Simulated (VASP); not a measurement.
# TiSe2 (P-3m1) in VASP: further runs

The runs below take TiSe2 through single point, with PBE0.

The COD entry that gives the cell may itself be a prediction, so a difference from it is no test against experiment.

All numbers are computed with VASP 6.6.1; they aren't measurements. Logs are shortened: lines on timing, memory, paths and dates and some standing lists are left out, and cuts for length are marked.

### Step 1. Starting point

Symmetry: P-3m1, No. 164, trigonal system. Conventional cell: a = 3.536 Å, b = 3.536 Å, c = 6.004 Å, α = 90.00°, β = 90.00°, γ = 120.00°. Se (site symmetry 3m) is surrounded by 3 Ti at 2.55 Å. Ti (site symmetry -3m) has 6 Se at 2.55 Å as nearest neighbours.

### Step 2. Single point, PBE0

POSCAR reads:

```
TiSe2
1.0
    3.5360000000      0.0000000000      0.0000000000
   -1.7680000000      3.0622658278      0.0000000000
    0.0000000000      0.0000000000      6.0040000000
Se Ti
2 1
Direct
    0.6666666667      0.3333333333      0.7448000000
    0.3333333333      0.6666666667      0.2552000000
    0.0000000000      0.0000000000      0.0000000000
```

INCAR.step1 reads:

```
SYSTEM = TiSe2
PREC = Accurate ; ENCUT = 280
EDIFF = 1E-5 ; ISMEAR = 0
SIGMA = 0.01 ; LREAL = .FALSE.
LASPH = .TRUE. ; NELM = 100
ALGO = Normal ; ISIF = 2
LWAVE = .TRUE. ; NBANDS = 20
NKRED = 1 ; GGA = PE
```

INCAR.step2 reads:

```
SYSTEM = TiSe2
PREC = Accurate ; ENCUT = 280
EDIFF = 1E-6 ; ISMEAR = 0
SIGMA = 0.01 ; LREAL = .FALSE.
LASPH = .TRUE. ; NELM = 100
ALGO = Normal ; ISIF = 2
LWAVE = .FALSE. ; LCHARG = .FALSE.
GGA = PE ; LHFCALC = .TRUE.
AEXX = 0.25 ; PRECFOCK = Fast
NBANDS = 20 ; NKRED = 1
ISTART = 1
```

KPOINTS reads:

```
regular mesh
0
G
  5 5 3
  0 0 0
```

Potentials or basis: VASP PAW PBE potentials, release 64 (Se, Ti_sv).

Run with:

```bash
$ cat potpaw_PBE.64/Se/POTCAR potpaw_PBE.64/Ti_sv/POTCAR > POTCAR
$ cp INCAR.step1 INCAR
$ mpirun -np 1 vasp_std > vasp.out
$ cp INCAR.step2 INCAR
$ mpirun -np 1 vasp_std > vasp.out
```

OUTCAR:

```text
SYSTEM = TiSe2
   PREC = Accurate
   ENCUT = 280
   EDIFF = 1E-6
   ISMEAR = 0
   LREAL = .FALSE.
   LASPH = .TRUE.
   NELM = 100
   ISIF = 2
   GGA = PE
   LHFCALC = .TRUE.
   AEXX = 0.25
   PRECFOCK = Fast
   NKRED = 1
   ISTART = 1

 Found     12 irreducible k-points:

 Following reciprocal coordinates:
            Coordinates               Weight
  0.000000  0.000000  0.000000      1.000000
  0.200000  0.000000  0.000000      6.000000
  0.400000 -0.000000  0.000000      6.000000
  0.200000  0.200000  0.000000      6.000000
  0.400000  0.200000  0.000000      6.000000
  0.000000  0.000000  0.333333      2.000000
   k-points           NKPTS =     12   k-points in BZ     NKDIM =     75   number of bands    NBANDS=     20
   number of dos      NEDOS =    301   number of ions     NIONS =      3
   total plane-waves  NPLWV =  14400
   dimension x,y,z NGX =    20 NGY =   20 NGZ =   36
   dimension x,y,z NGXF=    40 NGYF=   40 NGZF=   72
   ions per type =               2   1
   NGX,Y,Z   is equivalent  to a cutoff of   9.40,  9.40,  9.97 a.u.
   NGXF,Y,Z  is equivalent  to a cutoff of  18.81, 18.81, 19.94 a.u.
 SYSTEM =  TiSe2
   PREC   = accura    normal or accurate (medium, high low for compatibility)
   ISTART =      1    job   : 0-new  1-cont  2-samecut
   ICHARG =      0    charge: 1-file 2-atom 10-const
   ISPIN  =      1    spin polarized calculation?
   LNONCOLLINEAR =      F non collinear calculations
   LSORBIT =      F    spin-orbit coupling
   LASPH  =      T    aspherical Exc in radial PAW
   ENCUT  =  280.0 eV  20.58 Ry    4.54 a.u.   4.82  4.82  8.19*2*pi/ulx,y,z
   NELM   =    100;   NELMIN=  2; NELMDL=  0     # of ELM steps
   EDIFF  = 0.1E-05   stopping-criterion for ELM
   LREAL  =      F    real-space projection
   EDIFFG = 0.1E-04   stopping-criterion for IOM
   NSW    =      0    number of steps for IOM
   IBRION =     -1    ionic relax: 0-MD 1-quasi-New 2-CG
   NFREE  =      0    steps in history (QN), initial steepest desc. (CG)
   ISIF   =      2    stress and relaxation
   ISYM   =      3    0-nonsym 1-usesym 2-fastsym
   POTIM  = 0.5000    time-step for ionic-motion
   TEBEG  =    0.0;   TEEND  =   0.0 temperature during run
   PSTRESS=    0.0 pullay stress
   NELECT =      24.0000    total number of electrons
   NUPDOWN=      -1.0000    fix difference up-down
   EMIN   =  10.00;   EMAX   =-10.00  energy-range for DOS
   EFERMI =   0.00;   METHOD = LEGACY
   ISMEAR =     0;   SIGMA  =   0.01  broadening in eV -4-tet -1-fermi 0-gaus
   EFERMI_NEDOS =   21; number of points for ismear=-14 and -15
   IALGO  =     38    algorithm
   IMIX   =      1    mixing-type and parameters
     AMIX     =   0.40;   BMIX     =  1.00
     AMIX_MAG =   1.60;   BMIX_MAG =  1.00
  volume/ion in A,a.u.               =      21.67       146.24
  Fermi-wavevector in a.u.,A,eV,Ry     =   1.174393  2.219280 18.765127  1.379198
  Thomas-Fermi vector in A             =   2.310790
   LORBIT       =      0    0 simple, 1 ext, 2 COOP (PROOUT), +10 PAW based schemes
   GGA     = PE    functional components
   LHFCALC =     T    Hartree Fock is set to
   PRECFOCK=fast      Normal, Fast or Accurate (Low or Medium for compatibility)
   ENCUT4O =  -1.0   cutoff for four orbital integrals eV
   NKREDX  =     1    reduce k-point grid by
   NKREDY  =     1    reduce k-point grid by
   NKREDZ  =     1    reduce k-point grid by
   AEXX    =    0.2500 exact exchange contribution
   HFSCREEN=    0.0000 screening length (either q_TF or 0.3 A-1)
   HFSCREENC=   0.0000 screening length for correlation (either q_TF or 0.3 A-1)
   ENCUTFOCK=  -1.0 apply spherical cutoff to Coloumb kernel
   IVDW    =     0    specifies the selected vdW correction
   LEPSILON=     F    determine dielectric tensor
   LRPA    =     F    only Hartree local field effects (RPA)
 non-spin polarized calculation
 Gauss-broadening in eV      SIGMA  =   0.01
  energy-cutoff  :      280.00
  volume of cell :       65.01
 maximum number of plane-waves:       702
 NGX is ok and might be reduce to    20
  NGX = 12; NGY = 12; NGZ = 20

 number of electron      23.9999996 magnetization

 Free energy of the ion-electron system (eV)
  ---------------------------------------------------
  ext. energy  EPLUGINS =         0.00000000
  ---------------------------------------------------
  free energy    TOTEN  =       -24.14681902 eV

  energy without entropy =      -24.14640765  energy(sigma->0) =      -24.14661334

 E-fermi :   5.0974     XC(G=0):  -7.9028

 val. band max:        4.5001652833   @ k =   0.0000   0.0000   0.3333
 cond. band min:       5.1004007051   @ k =   0.0000   0.4000   0.3333
 fundamental gap:      0.6002354217
 Fermi energy:         5.0973550031

 k-point     1 :       0.0000    0.0000    0.0000
  band No.  band energies     occupation
      1     -58.6058      2.00000
      2     -33.2054      2.00000
      3     -33.1671      2.00000
      4     -33.1671      2.00000
      5     -11.3695      2.00000
      6      -9.7404      2.00000
[... 12 lines left out ...]
     19      11.5701      0.00000
     20      15.0981      0.00000

 k-point     2 :       0.2000    0.0000    0.0000
  band No.  band energies     occupation
      1     -58.6028      2.00000
      2     -33.2034      2.00000
      3     -33.1991      2.00000
      4     -33.1757      2.00000
      5     -10.9053      2.00000
      6      -9.5960      2.00000
[... 12 lines left out ...]
     19      13.3401      0.00000
     20      14.8289      0.00000

 k-point     3 :       0.4000   -0.0000    0.0000
  band No.  band energies     occupation
      1     -58.5980      2.00000
      2     -33.2623      2.00000
      3     -33.1895      2.00000
      4     -33.1886      2.00000
      5      -9.8980      2.00000
      6      -9.4179      2.00000
[... 12 lines left out ...]
     19      12.5715      0.00000
     20      13.3132      0.00000

 k-point     4 :       0.2000    0.2000    0.0000
  band No.  band energies     occupation
      1     -58.5989      2.00000
      2     -33.2416      2.00000
      3     -33.1966      2.00000
      4     -33.1907      2.00000
      5     -10.1589      2.00000
      6      -9.4135      2.00000
[... 12 lines left out ...]
     19      14.2898      0.00000
     20      14.5216      0.00000

 k-point     5 :       0.4000    0.2000    0.0000
  band No.  band energies     occupation
      1     -58.5965      2.00000
      2     -33.2598      2.00000
      3     -33.2146      2.00000
      4     -33.1858      2.00000
      5      -9.4689      2.00000
      6      -9.4113      2.00000
[... 12 lines left out ...]
     19      13.9712      0.00000
     20      14.5435      0.00000

 k-point     6 :       0.0000    0.0000    0.3333
  band No.  band energies     occupation
      1     -58.6058      2.00000
      2     -33.2053      2.00000
      3     -33.1670      2.00000
      4     -33.1670      2.00000
      5     -11.1019      2.00000
      6     -10.1670      2.00000
[... 12 lines left out ...]
     19      12.9879      0.00000
     20      15.0744      0.00000

 [... further k-points ...]
[... 5 lines left out ...]
  --------------------------------------------------------------------------------------
  -------------------------------------------------------------------------------------
  Total       -0.0239951     -0.0239951     -0.1072380      0.0000000      0.0000000      0.0000000
  in kB       -0.5913394     -0.5913394     -2.6427949      0.0000000      0.0000000      0.0000000
  external PRESSURE =      -1.2751579 kB  Pullay stress =       0.0000000 kB

 VOLUME and BASIS-vectors are now :
 -----------------------------------------------------------------------------
  energy-cutoff  :      280.00
  volume of cell :       65.01
      direct lattice vectors                 reciprocal lattice vectors
     3.536000000  0.000000000  0.000000000     0.282805430  0.163277791  0.000000000
    -1.768000000  3.062265828  0.000000000     0.000000000  0.326555582  0.000000000
     0.000000000  0.000000000  6.004000000     0.000000000  0.000000000  0.166555630

 POSITION                                       TOTAL-FORCE (eV/Angst)
 -----------------------------------------------------------------------------------
      1.76800      1.02076      4.47178        -0.000000     -0.000000      0.290562
     -0.00000      2.04151      1.53222        -0.000000      0.000000     -0.290562
      0.00000      0.00000      0.00000         0.000000     -0.000000     -0.000000
 -----------------------------------------------------------------------------------
    total drift:                                0.000000      0.000000     -0.000000

  FREE ENERGIE OF THE ION-ELECTRON SYSTEM (eV)
  ---------------------------------------------------
  free  energy   TOTEN  =       -24.1468190202 eV

  energy  without entropy=      -24.1464076540  energy(sigma->0) =      -24.14661334
```

It took 3.3 min on 1 thread of Intel Xeon 6975P-C (Granite Rapids), shared host; peak memory 0.14 GiB.

The run converged, but some of its settings lie outside the range that counts as converged, so its numbers aren't taken as properties of the crystal.

Results:

```
Free energy            : -24.1468 eV
Largest force          : 0.291 eV/Å
Band gap on the k mesh : none (metal or under the smearing width)
```

Caveat: the k mesh is coarse (spacing up to 0.41 Å⁻¹), so the values aren't converged, least of all with exact exchange; the cutoff is under 1.25 times the usual one of these potentials, so pressure, stress and relaxed cells hold a basis-set (Pulay) error; the PAW data sets were made with another functional, which shifts forces and pressure a little; this functional lacks dispersion, which binds the layers, so the pressure and a relaxed spacing across them are unreliable.

### Step 3. Single point, PBE0

POSCAR is that of step 2.

INCAR.step1: that of step 2 with these lines changed.

```diff
@@ -1,3 +1,3 @@
 SYSTEM = TiSe2
-PREC = Accurate ; ENCUT = 280
+PREC = Accurate ; ENCUT = 460
 EDIFF = 1E-5 ; ISMEAR = 0
```

INCAR.step2: that of step 2 with these lines changed.

```diff
@@ -1,3 +1,3 @@
 SYSTEM = TiSe2
-PREC = Accurate ; ENCUT = 280
+PREC = Accurate ; ENCUT = 460
 EDIFF = 1E-6 ; ISMEAR = 0
```

KPOINTS reads:

```
regular mesh
0
G
  3 3 2
  0 0 0
```

Potentials or basis: VASP PAW PBE potentials, release 64 (Se, Ti_sv).

Run with:

```bash
$ cat potpaw_PBE.64/Se/POTCAR potpaw_PBE.64/Ti_sv/POTCAR > POTCAR
$ cp INCAR.step1 INCAR
$ mpirun -np 1 vasp_std > vasp.out
$ cp INCAR.step2 INCAR
$ mpirun -np 1 vasp_std > vasp.out
```

It took 47 s on 1 thread of Intel Xeon 6975P-C (Granite Rapids), shared host; peak memory 0.18 GiB.

These settings aren't checked as converged: the numbers below hold their error.

What came out:

```yaml
Free_energy: -24.0009 eV
Pressure: 1.7 GPa
Largest_force: 0.506 eV/Å
Band_gap_on_the_k_mesh: 1.00 eV, indirect (least direct gap 1.37 eV)
```

Caveat: the k mesh is coarse (spacing up to 0.68 Å⁻¹), so the values aren't converged, least of all with exact exchange; the PAW data sets were made with another functional, which shifts forces and pressure a little; an odd mesh through Γ misses points on the zone boundary, where band edges often lie; this functional lacks dispersion, which binds the layers, so the pressure and a relaxed spacing across them are unreliable.

### Step 4. Single point, PBE0

POSCAR is that of step 3.

INCAR.step1 reads:

```
SYSTEM = TiSe2
ALGO     = Normal         ! electronic algorithm
EDIFF    = 1E-5           ! SCF threshold, eV
ENCUT    = 280            ! plane-wave cutoff, eV
GGA      = PE             ! functional
ISIF     = 2              ! what is computed and relaxed
ISMEAR   = 0              ! smearing method
LASPH    = .TRUE.         ! aspherical terms in the spheres
LCHARG   = .FALSE.        ! write CHGCAR
LREAL    = .FALSE.        ! projectors in reciprocal space
LWAVE    = .TRUE.         ! write WAVECAR
NBANDS   = 20             ! bands
NELM     = 100            ! most SCF steps
NKRED    = 1            
PREC     = Accurate       ! precision mode
SIGMA    = 0.01           ! smearing width, eV
```

INCAR.step2 reads:

```
SYSTEM = TiSe2
AEXX     = 0.25           ! exact-exchange fraction
ALGO     = Normal         ! electronic algorithm
EDIFF    = 1E-6           ! SCF threshold, eV
ENCUT    = 280            ! plane-wave cutoff, eV
GGA      = PE             ! functional
ISIF     = 2              ! what is computed and relaxed
ISMEAR   = 0              ! smearing method
ISTART   = 1            
LASPH    = .TRUE.         ! aspherical terms in the spheres
LCHARG   = .FALSE.        ! write CHGCAR
LHFCALC  = .TRUE.         ! exact exchange
LREAL    = .FALSE.        ! projectors in reciprocal space
LWAVE    = .FALSE.        ! write WAVECAR
NBANDS   = 20             ! bands
NELM     = 100            ! most SCF steps
NKRED    = 1            
PREC     = Accurate       ! precision mode
PRECFOCK = Fast         
SIGMA    = 0.01           ! smearing width, eV
```

KPOINTS reads:

```
k-points
0
G
  3 3 2
  0 0 0
```

Run with:

```bash
$ cat potpaw_PBE.64/Se/POTCAR potpaw_PBE.64/Ti_sv/POTCAR > POTCAR
$ cp INCAR.step1 INCAR
$ mpirun -np 1 vasp_std > vasp.out
$ cp INCAR.step2 INCAR
$ mpirun -np 1 vasp_std > vasp.out
```

It took 48 s on 1 thread of Intel Xeon Platinum 8488C (Sapphire Rapids), shared host; peak memory 0.13 GiB.

These settings aren't checked as converged: the numbers below hold their error.

Results:

```yaml
Free_energy: -23.9824 eV
Largest_force: 0.489 eV/Å
Band_gap_on_the_k_mesh: 1.00 eV, indirect (least direct gap 1.37 eV)
```

Caveat: the k mesh is coarse (spacing up to 0.68 Å⁻¹), so the values aren't converged, least of all with exact exchange; the cutoff is under 1.25 times the usual one of these potentials, so pressure, stress and relaxed cells hold a basis-set (Pulay) error; the PAW data sets were made with another functional, which shifts forces and pressure a little; an odd mesh through Γ misses points on the zone boundary, where band edges often lie; this functional lacks dispersion, which binds the layers, so the pressure and a relaxed spacing across them are unreliable.

### Step 5. Single point, PBE0

POSCAR is that of step 4.

INCAR.step1: that of step 4 with these lines changed.

```diff
@@ -3,3 +3,3 @@
 EDIFF    = 1E-5           ! SCF threshold, eV
-ENCUT    = 280            ! plane-wave cutoff, eV
+ENCUT    = 340            ! plane-wave cutoff, eV
 GGA      = PE             ! functional
```

INCAR.step2: that of step 4 with these lines changed.

```diff
@@ -4,3 +4,3 @@
 EDIFF    = 1E-6           ! SCF threshold, eV
-ENCUT    = 280            ! plane-wave cutoff, eV
+ENCUT    = 340            ! plane-wave cutoff, eV
 GGA      = PE             ! functional
```

KPOINTS is that of step 4.

Run with:

```bash
$ cat potpaw_PBE.64/Se/POTCAR potpaw_PBE.64/Ti_sv/POTCAR > POTCAR
$ cp INCAR.step1 INCAR
$ mpirun -np 1 vasp_std > vasp.out
$ cp INCAR.step2 INCAR
$ mpirun -np 1 vasp_std > vasp.out
```

Run time: 54 s. Hardware: 1 thread of Intel Xeon Platinum 8488C (Sapphire Rapids), shared host; peak memory 0.15 GiB.

These settings aren't checked as converged: the numbers below hold their error.

Results:

```
Free energy            : -23.9843 eV
Pressure               : 1.6 GPa
Largest force          : 0.491 eV/Å
Band gap on the k mesh : 1.00 eV, indirect (least direct gap 1.37 eV)
```

Caveat: the k mesh is coarse (spacing up to 0.68 Å⁻¹), so the values aren't converged, least of all with exact exchange; the cutoff is under 1.25 times the usual one of these potentials, so pressure, stress and relaxed cells hold a basis-set (Pulay) error; the PAW data sets were made with another functional, which shifts forces and pressure a little; an odd mesh through Γ misses points on the zone boundary, where band edges often lie; this functional lacks dispersion, which binds the layers, so the pressure and a relaxed spacing across them are unreliable.
